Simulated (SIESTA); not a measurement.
The system is CuO (Tenorite).

```xyz
4
Lattice="2.3447 -1.7134 0.0000 2.3447 1.7134 0.0000 -0.8606 0.0000 5.0594" Properties=species:S:1:pos:R:3 pbc="T T T"
Cu    0.7420   -0.8457    2.5297
Cu    1.1723    0.8457    0.0000
O     1.6421    0.2841    3.8133
O     2.0724   -0.2841    1.2836
```

Base run:

- Program: SIESTA 5.4.2
- Functional: BLYP
- Potentials or basis: PseudoDojo 0.4 standard (PBE files)
- Basis: DZP (energy shift 0.003 Ry; two zetas on semicore shells)
- Grid cutoff: 800 Ry
- Energy shift: 0.003 Ry
- k mesh: 10 × 10 × 5
- Occupations: fermi-dirac, width 0.05 eV
- Spin: no spin polarisation

Its results: band gap on the k mesh none (metal or under the smearing width); pressure 13.6 GPa; largest force 0.859 eV/Å.

Q: The run is repeated on the same cell with these changes: functional from BLYP to LDA; potentials or basis from PseudoDojo 0.4 standard (PBE files) to PseudoDojo 0.4 standard (LDA files). What comes out?

A: Band gap on the k mesh none (metal or under the smearing width); pressure -8.0 GPa; largest force 0.754 eV/Å.

Caveats: short orbitals over semicore shells can move pressures by several GPa; the basis of atomic orbitals isn't converged, which shifts pressures, moduli and gaps; the run has no spin polarisation; semilocal functionals often make such compounds metallic where correlation or magnetic order opens a gap, which also shifts bond lengths; the potentials were made for another functional, which shifts forces and pressure (some runs).

Not every run made on this cell is shown here.

Wall-clock times with 4 atoms in the input: LDA band structure, 57 s on one thread of Arm Neoverse V1; BLYP band structure, 2.9 min on one thread of Intel Xeon at 2.5 GHz (Skylake/Cascade Lake). Launch command of the longer: `siesta < CuO.fdf > CuO.out 2>&1`. The times give a sense of scale, and aren't a controlled comparison. The hosts were shared with other jobs, which can slow a run.
